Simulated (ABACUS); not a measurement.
**PbI2: single point with PBEsol**

PbI2:

```
CELL_PARAMETERS angstrom
4.55500 0.00000 0.00000
-2.27750 3.94475 0.00000
0.00000 0.00000 6.97700
ATOMIC_POSITIONS crystal
Pb 0.00000 0.00000 0.00000
I 0.66667 0.33333 0.73500
I 0.33333 0.66667 0.26500
```

| Property | Result |
| --- | --- |
| Program | ABACUS 3.10.1 |
| Task | single point |
| Functional | PBEsol |
| Potentials or basis | PseudoDojo NC SR 0.4 PBEsol stringent |
| Cutoff | 1211 eV |
| Density cutoff | 4844 eV |
| Basis | plane waves |
| k mesh | 6 × 6 × 3 |
| Occupations | fermi-dirac, width 0.05 eV |
| Spin | no spin polarisation |
| Radial cutoff of the potentials (pseudo_rcut) | 7 bohr |
| SCF threshold on the density | 1e-08 |
| Max SCF steps | 100 |
| Eigensolver | dav |
| Mixing | broyden |
| Mixing share | 0.7 |
| Symmetry key | 1 |
| Bands | 40 |

```yaml
Pressure: 0.0 GPa
Largest_force: 0.007 eV/Å
Band_gap_on_the_k_mesh: 2.28 eV, indirect (least direct gap 2.31 eV)
```

Forces in eV/Å, atoms in the order of the input:
```
Pb   0.000  0.000  0.000
I    0.000  0.000 -0.007
I    0.000  0.000  0.007
```

Stress tensor (GPa, compression positive):
```
0.00 0.00 0.00
0.00 0.00 0.00
0.00 0.00 0.13
```

Levels at points of the mesh, in eV from the valence-band top:
```csv
k point,band 24,band 25,band 26,band 27,band 28,band 29,band 30,band 31,band 32,band 33
"(0.00, 0.00, 0.00)",-0.93,-0.93,-0.83,-0.83,-0.61,2.47,3.42,3.42,6.35,7.52
"(0.50, 0.50, 0.00)",-2.32,-2.01,-1.49,-0.68,-0.29,2.88,3.76,4.81,5.07,8.05
```

Wall time 21 s on 4 MPI ranks on AMD EPYC 9R45 96-Core Processor (Zen 5) (shared host), peak memory 0.48 GiB a rank.

Caveat: spin-orbit coupling is left out, which as a rule narrows the gap of such compounds by several tenths of an eV; an odd mesh through Γ misses points on the zone boundary, where band edges often lie; this functional lacks dispersion, which binds the layers, so the pressure and a relaxed spacing across them are unreliable.
